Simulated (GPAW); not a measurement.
# FePtO2 (C2/m) in GPAW: band structure with LDA

Aim: the band structure of FePtO2 with LDA.

All numbers are computed with GPAW 26.7.0; they aren't measurements. Logs are shortened: lines on timing, memory, paths and dates and some standing lists are left out, and cuts for length are marked. The log counts tension as positive stress, the text compression.

## Step 1: The structure

It takes space group C2/m (No. 12, monoclinic). The conventional cell has a = 5.191 Å, b = 2.992 Å, c = 6.412 Å, α = 90.00°, β = 105.73°, γ = 90.00°. Pt (site symmetry 2/m) is surrounded by 2 O at 2.03 Å. Fe (site symmetry 2/m) is surrounded by 6 O at 2.02 to 2.03 Å. Around O (site symmetry m) lie 3 Fe at 2.02 to 2.03 Å and 1 Pt at 2.03 Å.

The cell comes from a database or a generator and needn't be the stable form of this composition.

## Step 2: Band structure, LDA, collinear spin, ferromagnetic start

run.py

```python
from ase import Atoms
from ase.dft.bandgap import bandgap
from ase.io import write
from ase.units import GPa
from gpaw import GPAW, PW

atoms = Atoms(['Pt', 'Fe', 'O', 'O'],
              cell=[[2.5952517656, -1.4960471646, 0.0],
                    [2.5952517656, 1.4960471646, 0.0],
                    [-1.7387778076, 0.0, 6.1715855737]],
              scaled_positions=[[0.0, 0.0, 0.0],
                                [0.5, 0.5, 0.5],
                                [0.889188, 0.889188, 0.670989],
                                [0.110812, 0.110812, 0.329011]],
              pbc=True)
atoms.set_initial_magnetic_moments([0.0, 3.0, 0.0, 0.0])

calc = GPAW(mode=PW(800),
            xc='LDA',
            kpts={'size': (7, 7, 3), 'gamma': True},
            occupations={'name': 'fermi-dirac', 'width': 0.05},
            nbands=34,
            convergence={'density': 1e-05, 'energy': 1e-05},
            maxiter=150,
            txt='gpaw.txt')
atoms.calc = calc
energy = atoms.get_potential_energy()
forces = atoms.get_forces()
stress = atoms.get_stress()
calc.write('gs.gpw')
write('result.traj', atoms)
print(f'Energy: {energy:.6f} eV')
print('Forces (eV/A):')
print(forces.round(4))
print('Stress (GPa):', (stress / GPa).round(3))
print('Moments:', calc.get_magnetic_moments().round(3))
print('Fermi level:', round(calc.get_fermi_level(), 4), 'eV')
print(f'Gap: {bandgap(calc)[0]:.4f} eV, direct: {bandgap(calc, direct=True)[0]:.4f} eV')

path = atoms.cell.bandpath('GYFLI,I1ZF1,YX1,XGN,MG', npoints=60, eps=1e-4)
bs_calc = calc.fixed_density(kpts=path, symmetry='off', nbands=48,
                             convergence={'bands': 'CBM+6.0', 'eigenstates': 1e-6}, txt='bands.txt')
bs = bs_calc.band_structure()
bs.write('bs.json')
print(f'Gap on the path: {bandgap(bs_calc)[0]:.4f} eV')
```

Potentials or basis: the program's PAW data sets (release 1.2.1) made for this functional, pw.

Started as:

```
OMP_NUM_THREADS=1 python run.py
```

gpaw.txt:

```text
__  _  _
 | _ |_)|_||  |
 |__||  | ||/\| - 26.7.0

Input parameters:
  mode=PW(ecut=800.0),
  convergence={'density': 1e-05, 'energy': 1e-05},
  kpts=MonkhorstPack(size=(7, 7, 3), gamma=True),
  maxiter=150,
  nbands=34,
  occupations=Occupations(name='fermi-dirac', width=0.05),
  xc=XC(name='LDA')

Diagonalizing LCAO Hamiltonian
Converting LCAO to pw mode

               O

           Fe
       O

       Pt

Atoms  # Å, Bohr magnetons
|   | symbol |        x |        y |        z |    initial magnetic moments |
|---|--------|----------|----------|----------|-----------------------------|
| 0 |     Pt | 0.000000 | 0.000000 | 0.000000 | ( 0.0000,  0.0000,  0.0000) |
| 1 |     Fe | 1.725863 | 0.000000 | 3.085793 | ( 0.0000,  0.0000,  3.0000) |
| 2 |      O | 3.448633 | 0.000000 | 4.141066 | ( 0.0000,  0.0000,  0.0000) |
| 3 |      O | 0.003093 | 0.000000 | 2.030520 | ( 0.0000,  0.0000,  0.0000) |

Unit cell  # Å
| periodic |         x |         y |        z |  lengths |     angles |
|----------|-----------|-----------|----------|----------|------------|
|      yes |  2.595252 | -1.496047 | 0.000000 | 2.995578 | 103.588170 |
|      yes |  2.595252 |  1.496047 | 0.000000 | 2.995578 | 103.588170 |
|      yes | -1.738778 |  0.000000 | 6.171586 | 6.411850 |  59.923071 |

Number of symmetries: 4
Symmetry operations  # r_c * U_cc + t_c -> r_c
|   | kind |            matrix            |
|---|------|------------------------------|
| 0 |  E   |  1, 0, 0,  0, 1, 0,  0, 0, 1 |
| 1 |  σ   |  0, 1, 0,  1, 0, 0,  0, 0, 1 |
| 2 |  C2  |  0,-1, 0, -1, 0, 0,  0, 0,-1 |
| 3 |  i   | -1, 0, 0,  0,-1, 0,  0, 0,-1 |

BZ-sampling:
  Number of BZ points: 147
  Number of IBZ points: 44

  Monkhorst-Pack size: [7, 7, 3]
  Monkhorst-Pack shift: [0, 0, 0]

K-points  # in reciprocal-cell coordinates
|     |                                coordinates |     weight |
|-----|--------------------------------------------|------------|
|   0 | (  0.00000000,   0.00000000,   0.00000000) | 0.00680272 |
|   1 | (  0.00000000,   0.00000000,   0.33333333) | 0.01360544 |
|   2 | (  0.14285714,  -0.14285714,   0.00000000) | 0.01360544 |
|   3 | (  0.14285714,  -0.14285714,   0.33333333) | 0.02721088 |
|   4 | (  0.14285714,   0.00000000,  -0.33333333) | 0.02721088 |
|   5 | (  0.14285714,   0.00000000,   0.00000000) | 0.02721088 |
|   6 | (  0.14285714,   0.00000000,   0.33333333) | 0.02721088 |
|   7 | (  0.14285714,   0.14285714,  -0.33333333) | 0.01360544 |
|   8 | (  0.14285714,   0.14285714,   0.00000000) | 0.01360544 |
|   9 | (  0.14285714,   0.14285714,   0.33333333) | 0.01360544 |
| ... |                                            |            |
|  43 | (  0.42857143,   0.42857143,   0.33333333) | 0.01360544 |

Plane wave coefficients: 2478
Cutoff: 800.0 eV

Spin-components: 2 (collinear spins)
Bands:           34
Projectors:      22
Spin-degeneracy: 1
Datatype:        complex128

Parallelization:
  kpt:    1
  domain: 1
  band:   1

Density:
  Valence electrons: 36.0
  Components: 2
  Grid points: [20 20 42]
  Charge: 0.0  # |e|

Potential:
  Grid points: [20 20 42]

species:
  Pt:
    name:    Platinum
    Z:       78.0
    valence: 16
    core:    62
    charge:  0.0  # [|e|]
    compensation charges:
      type: gauss
      rc: 0.41  # [Å]
      lmax: 2
    cutoffs:
      filter: 2.26  # [Å]
      core: 2.26  # [Å]
    projectors
    | kind |    occ | energy [eV] | rcut [Å] |
    |------|--------|-------------|----------|
    |   6s |  1.000 |      -5.930 |    1.307 |
    |   5p |  6.000 |     -56.318 |    1.371 |
    |   6p |  0.000 |      -0.962 |    1.371 |
    |   5d |  9.000 |      -6.387 |    1.307 |
    |    s |        |      21.281 |    1.307 |
    |    d |        |      20.825 |    1.307 |

    Using partial waves for Pt as LCAO basis

  Fe:
    name:    Iron
    Z:       26.0
    valence: 8
    core:    18
    charge:  0.0  # [|e|]
    compensation charges:
      type: gauss
      rc: 0.33  # [Å]
      lmax: 2
    cutoffs:
      filter: 2.06  # [Å]
      core: 2.67  # [Å]
    projectors
    | kind |    occ | energy [eV] | rcut [Å] |
    |------|--------|-------------|----------|
    |   4s |  2.000 |      -5.481 |    1.164 |
    |   4p |  0.000 |      -1.431 |    1.058 |
    |   3d |  6.000 |      -7.753 |    1.058 |
    |    s |        |      21.730 |    1.164 |
    |    p |        |      25.780 |    1.058 |
    |    d |        |      19.459 |    1.058 |

    Using partial waves for Fe as LCAO basis

  O:
    name:    Oxygen
    Z:       8.0
    valence: 6
    core:    2
    charge:  0.0  # [|e|]
    compensation charges:
      type: gauss
      rc: 0.21  # [Å]
      lmax: 2
    cutoffs:
      filter: 1.17  # [Å]
      core: 0.83  # [Å]
    projectors
    | kind |    occ | energy [eV] | rcut [Å] |
    |------|--------|-------------|----------|
    |   2s |  2.000 |     -23.752 |    0.688 |
    |   2p |  4.000 |      -9.195 |    0.598 |
    |    s |        |       3.459 |    0.688 |
    |    p |        |      18.016 |    0.598 |
    |    d |        |       0.000 |    0.619 |

    Using partial waves for O as LCAO basis

Reference energy: -538710.504376  # eV

eigensolver:
  PPCG
  Converge bands: occupied
  niter=2

density mixing:
  MSR1-Mixer
  Pratt-step length: 0.05
  Maximum mixing coefficient: 0.75
  Old densities: 10
  SVD Regularization: 0.005
  Good broyden scale: 1.0
  Trust region scale: 1.0
  Backstep threshold: 4.0
  History deletion threshold: 6.0
  Fourier metric: weight=20.0, sigma=0.015

occupation numbers:
  Fermi-Dirac:
    width: 0.0500  # eV

poisson solver:
  ecut: 6400.0  # eV

xc functional:
  name: None

convergence criteria:
- Maximum integral of absolute [dens]ity change: 1e-05 electrons / valence electron
- Maximum [total energy] change in last 3 cyles: 1e-05 eV / valence electron
- Maximum integral of absolute [eigenst]ate change: 4e-08 eV^2 / valence electron
maximum number of iterations: 150

SCF iterations
|iter     | |      energy | eigst |  dens |  magmom |
|---------|-|-------------|-------|-------|---------|
|iter:   1| |  -37.800051 | +0.30 |       |  +3.0013|
|iter:   2| |  -35.865662 | -1.30 | -0.63 |  +2.9339|
|iter:   3| |  -34.291192 | -2.18 | -0.86 |  +2.9549|
|iter:   4| |  -34.596238 | -1.36 | -0.94 |  +3.0413|
|iter:   5| |  -33.015057 | -2.04 | -0.79 |  +3.0058|
|iter:   6| |  -32.978871 | -3.37 | -1.38 |  +2.9705|
|iter:   7| |  -32.945881 | -3.14 | -1.48 |  +2.8934|
|iter:   8| |  -32.935812 | -3.28 | -1.70 |  +2.8065|
|iter:   9| |  -32.935856 | -4.15 | -2.13 |  +2.7759|
|iter:  10| |  -32.936249 | -4.96 | -2.52 |  +2.7719|
|iter:  11| |  -32.936780 | -4.81 | -2.72 |  +2.7943|
|iter:  12| |  -32.937014 | -5.62 | -2.63 |  +2.8150|
|iter:  13| |  -32.937908 | -4.80 | -2.88 |  +2.8406|
|iter:  14| |  -32.937330 | -5.51 | -2.77 |  +2.8673|
|iter:  15| |  -32.937477 | -5.53 | -2.97 |  +2.8963|
|iter:  16| |  -32.937479c| -6.58 | -3.60 |  +2.9046|
|iter:  17| |  -32.937462c| -7.39 | -3.88 |  +2.9036|
|iter:  18| |  -32.937462c| -8.06c| -4.55 |  +2.9041|
|iter:  19| |  -32.937461c| -7.88c| -4.81 |  +2.9039|
|iter:  20| |  -32.937461c| -8.77c| -5.37c|  +2.9038|

Converged in 20 steps
Energy contributions relative to reference atoms: (reference = -538710.504376)

Energy contributions:
  Kinetic:          -2.713036
  Coulomb:          -2.395623
  Zero:             -0.113303
  External:          0.000000
  Xc:              -27.697320
  Entropy:          -0.036358
  Spinorbit:         0.000000
  ----------------------------
  Free energy:     -32.955640
  Extrapolated:    -32.937461

dipole moment: (-11.790919, -0.000000, -21.081822)  # |e|*Ang

Total magnetic moment: (0.000000, 0.000000, 2.903809)

Local magnetic moments
|        x |        y |         z |
|----------|----------|-----------|
| 0.000000 | 0.000000 | -0.131182 |  # Pt   0
| 0.000000 | 0.000000 |  2.790724 |  # Fe   1
| 0.000000 | 0.000000 |  0.055005 |  # O    2
| 0.000000 | 0.000000 |  0.055005 |  # O    3

Fermi level: 7.275
Eigenvalues  # (at kpt = [0.000, 0.000, 0.000])
| band index |      eig [eV] | occ [0-1] |      eig [eV] | occ [0-1] |
|------------|---------------|-----------|---------------|-----------|
|          0 |       -45.734 |     1.000 |       -45.815 |     1.000 |
|        ... |               |           |               |           |
|         11 |         4.265 |     1.000 |         4.410 |     1.000 |
|         12 |         4.320 |     1.000 |         4.525 |     1.000 |
|         13 |         4.331 |     1.000 |         4.544 |     1.000 |
|         14 |         4.641 |     1.000 |         5.761 |     1.000 |
|         15 |         4.657 |     1.000 |         5.764 |     1.000 |
|         16 |         4.758 |     1.000 |         7.016 |     0.994 |
[... 8 lines left out ...]
|         25 |        14.073 |     0.000 |        16.292 |     0.000 |
|         26 |        14.557 |     0.000 |        16.429 |     0.000 |
|        ... |               |           |               |           |
|         33 |        26.627 |     0.000 |        27.134 |     0.000 |

No gap
No difference between direct/indirect transitions

Forces  # eV/Ang
|        x |       y |        z |
|----------|---------|----------|
|  0.00000 | 0.00000 |  0.00000 |  # Pt   0
|  0.00000 | 0.00000 |  0.00000 |  # Fe   1
|  0.04104 | 0.00000 |  0.26995 |  # O    2
| -0.04104 | 0.00000 | -0.26995 |  # O    3

Stress tensor  # eV/Ang^3
|         x |         y |         z |
|-----------|-----------|-----------|
|  0.145784 |  0.000000 | -0.001138 |
|  0.000000 |  0.145725 | -0.000000 |
| -0.001138 | -0.000000 |  0.158128 |

# Writing to gs.gpw (mode='')
```

Run time: 4.8 min. Hardware: 1 thread of Arm Neoverse V2, shared host; peak memory 0.64 GiB.

What came out:

| Property | Result |
| --- | --- |
| Free energy | -32.9556 eV |
| Pressure | -24.0 GPa |
| Largest force | 0.273 eV/Å |
| Band gap along the path | none (metal or under the smearing width) |
| Net moment | 2.90 μB per cell |
| Site moments | Pt -0.13; Fe +2.79; O +0.06 μB |

Forces on the atoms (eV/Å):
```
Pt   0.000  0.000  0.000
Fe   0.000  0.000  0.000
O    0.041  0.000  0.270
O   -0.041  0.000 -0.270
```

Levels at the corners of the path, in eV from the Fermi level:
Spin up:
```csv
point,band 15,band 16,band 17,band 18,band 19,band 20,band 21,band 22,band 23
Γ,-2.63,-2.62,-2.52,-1.82,-1.82,0.83,0.85,2.17,5.02
Y,-2.46,-2.05,-2.01,-0.96,-0.29,0.75,1.50,2.51,6.58
F,-2.42,-2.03,-1.83,-0.80,-0.30,0.61,1.33,2.50,6.51
L,-2.14,-2.10,-1.18,-0.29,-0.29,0.12,0.97,2.46,5.90
I,-2.41,-2.39,-2.00,-1.97,-0.39,-0.05,1.00,6.13,6.58
I1,-2.41,-2.39,-2.00,-1.97,-0.39,-0.05,1.00,6.13,6.58
Z,-2.67,-2.65,-1.99,-0.65,-0.63,0.19,0.23,3.67,3.85
F1,-2.42,-2.03,-1.83,-0.80,-0.30,0.61,1.33,2.50,6.51
Y,-2.46,-2.05,-2.01,-0.96,-0.29,0.75,1.50,2.51,6.58
X1,-2.47,-2.22,-2.19,-1.85,-0.47,-0.03,0.99,6.53,6.57
X,-2.47,-2.22,-2.19,-1.85,-0.47,-0.03,0.99,6.53,6.57
Γ,-2.63,-2.62,-2.52,-1.82,-1.82,0.83,0.85,2.17,5.02
N,-2.13,-2.10,-1.19,-0.29,-0.29,0.15,0.98,2.47,5.92
M,-2.46,-2.05,-2.00,-0.95,-0.29,0.77,1.50,2.52,6.58
Γ,-2.63,-2.62,-2.52,-1.82,-1.82,0.83,0.85,2.17,5.02
```
Spin down:
```csv
point,band 13,band 14,band 15,band 16,band 17,band 18,band 19,band 20,band 21,band 22
Γ,-2.75,-2.73,-1.51,-1.51,-0.26,-0.24,-0.21,2.38,2.41,2.46
Y,-2.78,-1.62,-0.67,-0.38,0.33,0.41,0.81,2.21,2.36,2.52
F,-2.50,-1.49,-0.64,-0.39,0.33,0.40,0.81,2.02,2.29,2.62
L,-2.09,-1.20,-0.57,-0.38,0.33,0.48,0.94,1.90,2.08,2.56
I,-2.50,-2.24,-1.81,-0.24,0.05,0.39,0.93,1.94,2.00,6.13
I1,-2.50,-2.24,-1.81,-0.24,0.05,0.39,0.93,1.94,2.00,6.13
Z,-2.75,-2.73,-0.66,-0.65,-0.29,-0.28,0.36,2.07,2.10,3.89
F1,-2.50,-1.49,-0.64,-0.39,0.33,0.40,0.81,2.02,2.29,2.62
Y,-2.78,-1.62,-0.67,-0.38,0.33,0.41,0.81,2.21,2.36,2.52
X1,-2.57,-2.22,-1.82,-0.23,0.04,0.38,0.93,1.94,1.99,6.54
X,-2.57,-2.22,-1.82,-0.23,0.04,0.38,0.93,1.94,1.99,6.54
Γ,-2.75,-2.73,-1.51,-1.51,-0.26,-0.24,-0.21,2.38,2.41,2.46
N,-2.10,-1.21,-0.55,-0.37,0.33,0.49,0.96,1.90,2.10,2.57
M,-2.77,-1.63,-0.67,-0.37,0.33,0.42,0.81,2.21,2.39,2.52
Γ,-2.75,-2.73,-1.51,-1.51,-0.26,-0.24,-0.21,2.38,2.41,2.46
```

Caveat: spin-orbit coupling is left out, which moves the levels of the heavy elements; a cell with one magnetic atom can't hold antiferromagnetic order, which such compounds often take; semilocal functionals often make such compounds metallic where correlation or magnetic order opens a gap, which also shifts bond lengths.
